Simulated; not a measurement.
Runs of the program on LiO. The typed cell holds 2 atoms: a = 2.538 Å, b = 2.538 Å, c = 2.538 Å, α = 90.00°, β = 90.00°, γ = 90.00°. The cell comes from a database or a generator and needn't be the stable form of this composition.

| share of exact exchange | gap on the mesh (eV) | pressure (GPa) | largest force (eV/Å) |
| --- | --- | --- | --- |
| 0.2 | none | (a) | 0.45 |
| 0.3 | none | -7.9 | 0.43 |
| 0.15 | none | -5.3 | 0.46 |
| 0.25 | none | (c) | 0.45 |
| 0.1 | none | (b) | 0.47 |
| 0.05 | none | -3.6 | 0.47 |

Alike in all rows: task single point; level HSE06 form with a typed share of exact exchange; potentials or basis built-in PAW; no spin polarisation; cell atom 1 moved 0.30 Å; k mesh 5 × 5 × 5; cutoff (eV) 420; smearing fermi-dirac 0.05 eV; the mesh is coarse, so values aren't converged.

**Question.** Fill in the values left out.

**Answer.** (a) -6.2; (b) -4.5; (c) -7.1.

Caveats: all runs use coarse meshes; an odd number of electrons without spin polarisation forces a metal; a magnetic or distorted state may lie lower; the PAW data sets come from PBE, with cores solved anew for the run's functional, which leaves a small shift of forces and pressure; the thresholds are loose for stress.

A gap of «none» marks a metal or a gap under the smearing width.

Timing: 6 timed runs behind this (inputs of 2 atoms) took 8.4 to 13 s of wall time each (median 10 s), on 2 threads of Arm Neoverse V1. Launch command: `dft run input.yaml --threads 2 --pin off --max-ram 5632MiB --backend cpu --events-out ev --progress --plain --runs-dir out`. The hosts were shared with other jobs. The program was a development build.
